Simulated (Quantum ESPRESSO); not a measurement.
The system is Cd2SeS.

```
CELL_PARAMETERS angstrom
4.29765 0.00000 0.00000
-2.14883 3.72188 0.00000
0.00000 0.00000 7.00787
ATOMIC_POSITIONS crystal
Cd 0.33333 0.66667 0.00964
Cd 0.00000 0.00000 0.49023
Se 0.33333 0.66667 0.62575
S 0.00000 0.00000 0.12238
```

The cell comes from a database or a generator and needn't be the stable form of this composition.

Base run:

```yaml
Program: Quantum ESPRESSO 7.5
Functional: PBEsol
Potentials_or_basis: GBRV 1.5 PBEsol
Cutoff: 612 eV
Density_cutoff: 4898 eV
k_mesh: 7 × 7 × 4
Occupations: fermi-dirac, width 0.05 eV
Spin: no spin polarisation
```

Its results: band gap on the k mesh 0.54 eV, direct; pressure -2.7 GPa; largest force 0.029 eV/Å.

Task: The run is repeated on the same cell with these changes: functional from PBEsol to LDA; potentials or basis from GBRV 1.5 PBEsol to GBRV 1.5 LDA. What comes out?

Result: Band gap on the k mesh 0.39 eV, direct; pressure -4.6 GPa; largest force 0.020 eV/Å.

Wall time of the runs with 4 atoms in the input: PBEsol band structure, 2.8 min; LDA band structure, 3 min. They ran on 2 MPI ranks of Arm Neoverse V1. The times give a sense of scale, and aren't a controlled comparison. The hosts were shared, so the times are rough.
